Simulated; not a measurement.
# TePt (R-3m): a series of runs, part 2 of 2

The steps go on from the part before.

## 3. Phonons, PBEsol

Input file input.yaml:

```yaml
crystal:
  lattice:
    - [1.9815661262, 1.1440577364, 6.6610334788]
    - [-1.9815661262, 1.1440577364, 6.6610334788]
    - [0.0, -2.2881154728, 6.6610334788]
  atoms:
    - { symbol: Pt, position: [0.1296666667, 0.1296666667, 0.1296666667] }
    - { symbol: Pt, position: [0.8703333333, 0.8703333333, 0.8703333333] }
    - { symbol: Te, position: [0.402, 0.402, 0.402] }
    - { symbol: Te, position: [0.598, 0.598, 0.598] }
kpoints:
  mp_grid: { grid: [8, 8, 8] }
scf:
  occupations: { method: fermi_dirac, width: 0.05 }
hamiltonian:
  xc: pbesol
  pseudopotentials: { kind: all_electron, lapw: { basis_error: 0.002 } }
output: {}
phonons:
  method: fd
  supercell: [1, 1, 1]
```

Potentials or basis: all-electron LAPW, scalar-relativistic.

Command:

```bash
$ dft run input.yaml --threads 2 --pin off --max-ram 8192MiB --backend cpu --events-out ev --progress --plain --runs-dir out
```

Log:

```text
Warning: RAYON_NUM_THREADS=2 ignored (pool sized by the plan → 2); use --threads N
LAPW: plane waves up to 9.026 Å⁻¹, error target 2.0e-3 eV per atom; small_component_spin mean_spin; Te in spheres of 1.247 Å, 24 of its electrons in bands, Dirac shells []; Pt in spheres of 1.267 Å, 42 of its electrons in bands, Dirac shells [] (how accurate: hamiltonian.pseudopotentials.lapw.basis_error, Limitations)
Engine: dft, aarch64-unknown-linux-gnu
Pseudopotentials: kind: all_electron
Pseudopotential: Pt, LAPW, valence charge 42, lapw/all_electron/scalar/gaussian/Pt, Koelling and Harmon's equation, gaussian nucleus
Pseudopotential: Te, LAPW, valence charge 24, lapw/all_electron/scalar/gaussian/Te, Koelling and Harmon's equation, gaussian nucleus
Functional definition: PBEsol
  exchange = pbesol_x
  correlation = pbesol_c
Crystal: 4 atoms, lattice volume = 90.604 Å³
Basis set: ecut = 310.3957039507284 eV, 1117 PW (Γ), FFT grids on a1−a3, a2−a3, a3, exchange–correlation at level 2
Bands: 80, of which v1, the nominal top of the filled ones, is band 66 counted from 1 (65 counted from 0)
Symmetry: 12 space group operations
k-points: 65 of 512
Non-local potential: Pt, projectors of the file, none
Non-local potential: Te, projectors of the file, none
Initial density: superposition of atomic densities (chi_scale 0.1, normalization cell, long waves kept (reshape's long-wave potential 0.12 eV rms))
Initial wavefunctions: plane waves of lowest kinetic energy (no species holds an atomic orbital)
Functional: x = pbesol(κ = 0.804, μ = 0.12345679012345678), c = pbesol(β = 0.046)
iter 1 solved again at ethr=4.25e-4 eV; its pass at ethr=1.00e-1 eV (dr2=5.61e-1 eV) is discarded
SCF iter   1: F=—  HF=-1371250.214796 eV  |F-HF|=—  |Δ(HF+E_count)|=         —  Δρ=2.96e-2  dr2=5.63e-1  ethr=4.25e-4  ⟨swp⟩=2.6  Hψ=32723  notcnv=0
preconditioner: auto → LDOS  [metal: Δε(μ)=0.008 eV  Ē_g=11.794 eV  σ=0.050 eV  W_gap=0.04  n_scr=36 (ndim 8)  ℏωp=22.1 eV  f_vac=0.118  D(μ)=2.24/eV (n_scr^D=16)  β→1.0]
SCF iter   2: F=—  HF=-1371249.839174 eV  |F-HF|=—  |Δ(HF+E_count)|=   3.76e-1  Δρ=9.33e-3  dr2=1.32e-1  ethr=4.25e-4  ⟨swp⟩=3.0  Hψ=16445  notcnv=0
iter 3 solved again at ethr=7.71e-6 eV; its pass at ethr=9.98e-5 eV (dr2=1.02e-2 eV) is discarded
SCF iter   3: F=—  HF=-1371249.568134 eV  |F-HF|=—  |Δ(HF+E_count)|=   2.71e-1  Δρ=3.47e-3  dr2=1.02e-2  ethr=7.71e-6  ⟨swp⟩=2.0  Hψ=26582  notcnv=0
SCF iter   4: F=—  HF=-1371249.543345 eV  |F-HF|=—  |Δ(HF+E_count)|=         —  Δρ=1.16e-3  dr2=6.95e-4  ethr=7.69e-6  ⟨swp⟩=2.0  Hψ=14572  notcnv=0
[... 54 lines left out ...]
Free energy (F): -1371249.542820 eV
Harris-Foulkes:  -1371249.542820 eV  (|F-HF|=2.10e-9)
Internal energy: -1371249.525729 eV  (E = F + TS)
E sigma→0 (E₀):  -1371249.534274 eV
Entropy (-TS):   -0.017091 eV (-4.273 meV/atom)
Fermi energy:    17.763215 eV
--- Per-component energies (eV) ---
  E_band       = -9463.391596
  E_kinetic    = 1527670.954338
  E_xc         = -28532.181163
  E_electrostatic = -2870388.298904  (all electrons and nuclei)
  E_smearing   = -0.017091  (= −TS)
  E_closure    = 0.000000  (closes the sum)
  E_atoms      = -1371227.229492  (free atoms, spherical and without spin; not in F)
  Σ components = -1371249.542820   (vs F -1371249.542820, Δ=0.00e0)
  Basis errors (estimates in eV, not in F): energy 8.7e-4 per atom: plane waves 7.5e-4 (4.3e-4 summed), levels above the bands 5.9e-105, relativity 4.3e-8, radial functions 1.2e-4, core shells 1.6e-6; eigenvalues (radial functions only) 6.9e-7; not estimated: angular momenta, meshes, grids; target (lapw.basis_error) 2.0e-3; muffin-tin radii Te 1.247 Å, Pt 1.267 Å
--- Forces (eV/Å), atoms counted from 1 ---
  atom   1  Pt     0.00000000    -0.00000000     0.19276880
  atom   2  Pt     0.00000000     0.00000000    -0.19276880
  atom   3  Te     0.00000000    -0.00000000    -0.08589050
  atom   4  Te     0.00000000     0.00000000     0.08589050
  max |Σ_I F_I| component: 2.31e-18 eV/Å
--- Band table (eV; the first three rows and the last of 65) ---
  k-point 0: bands = ["-285.3123", "-285.3123", "-285.3123", "-285.3123", "-285.2341", "-285.2341", "-285.2341", "-285.2341", "-285.2136", "-285.2136", "-141.9526", "-141.9526", "-92.0628", "-92.0628", "-92.0627", "-92.0627", "-92.0461", "-92.0460", "-80.6951", "-80.6738", "-49.2622", "-49.2608", "-49.2379", "-49.2379", "-49.2370", "-49.2370", "-49.2321", "-49.2313", "-49.1825", "-49.1825", "-49.1818", "-49.1818", "-49.1379", "-49.1375", "-35.0029", "-35.0029", "-34.8731", "-34.8731", "-34.8350", "-34.7332", "-19.5177", "-19.5177", "-19.5132", "-19.5132", "-19.4919", "-19.4919", "-19.4901", "-19.4901", "-19.4848", "-19.4829", "4.3980", "5.9528", "10.9241", "12.2417", "12.2417", "12.9249", "12.9249", "13.3637", "14.7027", "14.7027", "15.7763", "15.7763", "16.0062", "18.4493", "18.4493", "18.6197", "19.0129", "20.6297", "20.6297", "22.3330", "23.8144", "24.1273", "24.1273", "25.5953", "25.8497", "25.8497", "26.5186", "28.5322", "28.5322", "28.7883"]
  k-point 1: bands = ["-285.3123", "-285.3123", "-285.3123", "-285.3123", "-285.2341", "-285.2341", "-285.2341", "-285.2341", "-285.2136", "-285.2136", "-141.9526", "-141.9526", "-92.0628", "-92.0628", "-92.0627", "-92.0627", "-92.0461", "-92.0460", "-80.6944", "-80.6745", "-49.2621", "-49.2608", "-49.2379", "-49.2379", "-49.2370", "-49.2369", "-49.2321", "-49.2313", "-49.1825", "-49.1824", "-49.1818", "-49.1818", "-49.1379", "-49.1375", "-35.0052", "-35.0030", "-34.8907", "-34.8710", "-34.8179", "-34.7335", "-19.5177", "-19.5173", "-19.5135", "-19.5127", "-19.4923", "-19.4920", "-19.4902", "-19.4896", "-19.4844", "-19.4824", "4.5590", "6.0087", "11.0873", "12.2771", "12.3173", "12.7080", "13.1270", "13.4240", "14.3244", "14.4697", "15.7479", "15.7959", "16.0798", "17.1771", "18.3587", "18.8735", "19.4844", "19.9972", "20.2071", "22.9723", "23.3890", "24.0353", "24.5476", "24.8560", "25.9952", "26.3381", "27.6504", "28.0092", "28.4732", "29.2404"]
  k-point 2: bands = ["-285.3123", "-285.3123", "-285.3123", "-285.3123", "-285.2341", "-285.2341", "-285.2341", "-285.2341", "-285.2136", "-285.2136", "-141.9526", "-141.9526", "-92.0628", "-92.0628", "-92.0627", "-92.0627", "-92.0460", "-92.0460", "-80.6924", "-80.6765", "-49.2620", "-49.2610", "-49.2380", "-49.2378", "-49.2370", "-49.2368", "-49.2320", "-49.2314", "-49.1825", "-49.1824", "-49.1819", "-49.1818", "-49.1379", "-49.1376", "-35.0107", "-35.0029", "-34.9164", "-34.8663", "-34.7929", "-34.7352", "-19.5178", "-19.5164", "-19.5142", "-19.5116", "-19.4933", "-19.4921", "-19.4904", "-19.4885", "-19.4835", "-19.4814", "4.9902", "6.1647", "11.3723", "11.8856", "12.4144", "12.8790", "13.4245", "13.6599", "14.0424", "14.2398", "15.4884", "15.6364", "15.9007", "16.1344", "17.2170", "18.0793", "18.9926", "19.4456", "21.0140", "22.1339", "23.0930", "24.4782", "25.3681", "25.7213", "25.9037", "27.2534", "27.9378", "28.5084", "29.0669", "29.7035"]
  k-point 64: bands = ["-285.3123", "-285.3123", "-285.3123", "-285.3123", "-285.2341", "-285.2341", "-285.2341", "-285.2341", "-285.2136", "-285.2136", "-141.9526", "-141.9526", "-92.0628", "-92.0628", "-92.0627", "-92.0627", "-92.0460", "-92.0460", "-80.6951", "-80.6738", "-49.2622", "-49.2608", "-49.2379", "-49.2379", "-49.2370", "-49.2370", "-49.2321", "-49.2313", "-49.1825", "-49.1825", "-49.1818", "-49.1818", "-49.1379", "-49.1375", "-35.0029", "-35.0029", "-34.8731", "-34.8731", "-34.8349", "-34.7332", "-19.5178", "-19.5178", "-19.5132", "-19.5132", "-19.4924", "-19.4924", "-19.4896", "-19.4896", "-19.4855", "-19.4822", "4.9792", "5.0871", "12.2686", "12.2686", "12.2703", "12.8634", "12.8634", "12.8975", "14.7188", "14.7188", "15.7936", "15.7936", "16.0521", "16.1428", "19.0117", "19.0117", "19.7242", "19.7242", "21.2717", "22.2757", "22.5158", "24.5543", "24.5543", "26.1218", "26.1218", "26.8847", "27.7516", "27.9649", "27.9649", "29.1314"]
--- Phonons: 4 displaced members + reference (amplitude 0.01 Å, Σ member SCF iterations 26) ---
  symmetry images taken by strict's conditions (phonons.symmetry_images: auto; settled by no image being taken that strict refuses)
  ASR residual: 1.295e-3 → 0.000e0 eV/Å²; symmetrization residual: 3.390e-4 eV/Å²
  largest component of a force at the reference: 1.9e-1 eV/Å
  ASR residual per site (eV/Å²): 1.29e-3 1.29e-3 4.28e-4 4.28e-4
  Γ frequencies (cm⁻¹): 0.00 0.00 0.00 85.51 85.51 111.78 150.29 161.10 161.10 170.13 178.05 178.05
  density of states and harmonic sums: on the 18×18×18 q-mesh, interpolated from the force constants of a 1×1×1 supercell (no non-analytic term)
  largest difference from the sums on the solved wave vectors: F 5.77e-1 eV, S 8.35e-4 and C_V 2.58e-4 eV/K
  zero-point energy: 0.091625 eV/cell   skipped modes (ω ≤ 0): 3   left out of the sums: 4.29e-5 of the cell's modes: C_V's classical limit lies that fraction below 3 k_B per atom; for a crystal, a wire or a layer, F and S can be off by more, and a phonons.interpolated_qmesh denser along its periods is the remedy for the sampling
```

phdos.tsv:

```text
# omega_inv_cm	omega_thz	g_bin_mean(omega)[modes/inv_cm]
# format = dft-phdos/2
# interpolated_qmesh = 18 18 18
# force_constants_supercell = 1 1 1
# lo_to_splitting: not included (the non-analytic LO-TO correction is not applied to the interpolated dynamical matrix; polar crystals: no LO-TO splitting at GAMMA, and LO and other optical branches, acoustic branches and sound speeds, and with them the density of states and the thermodynamics, can be off between the wave vectors that the force constants were sampled on, most near GAMMA; a larger extent of the force constants narrows that region and is not shown to mend the acoustic slopes)
# g_bin_mean(omega): the modes in a bin one row spacing wide, centred on omega, divided by that spacing. A flat band (one whose frequency is the same at every q-point) is counted whole in the row whose bin holds it (on the edge of two bins, in the lower row). The modes of the run's own cell are the sum of g_bin_mean times the row spacing in inv_cm (a plain sum, not the trapezoid rule); for a one-atom cell on a GAMMA-only q-mesh every row is zero, so that sum is 0, not 3
0.000000	0.000000	3.044043e-8
0.356091	0.010675	7.914511e-7
0.712181	0.021351	2.983162e-6
1.068272	0.032026	6.636013e-6
1.424363	0.042701	1.175000e-5
1.780454	0.053377	1.832514e-5
[... 493 lines left out ...]
177.689270	5.326990	1.819457e-2
178.045361	5.337666	1.092032e-3
```

Wall time 16 min (2 threads of Arm Neoverse V2, shared host); peak memory 1.7 GiB.

What came out:

```
Free energy                   : -1371249.5428 eV
Largest force                 : 0.193 eV/Å
Band gap on the k mesh        : none (metal or under the smearing width)
Highest phonon frequency at Γ : 178 cm⁻¹
```

Forces on the atoms (eV/Å):
```
Pt   0.000  0.000  0.193
Pt   0.000  0.000 -0.193
Te   0.000  0.000 -0.086
Te   0.000  0.000  0.086
```

Phonon frequencies in cm⁻¹ (negative: imaginary):
```
              q point                              frequencies
(0.000, 0.000, 0.000)  0 0 0 86 86 112 150 161 161 170 178 178
```

Caveat: a metal's response needs a denser mesh. The run has no spin-orbit coupling, so splittings on Pt, Te are missing.
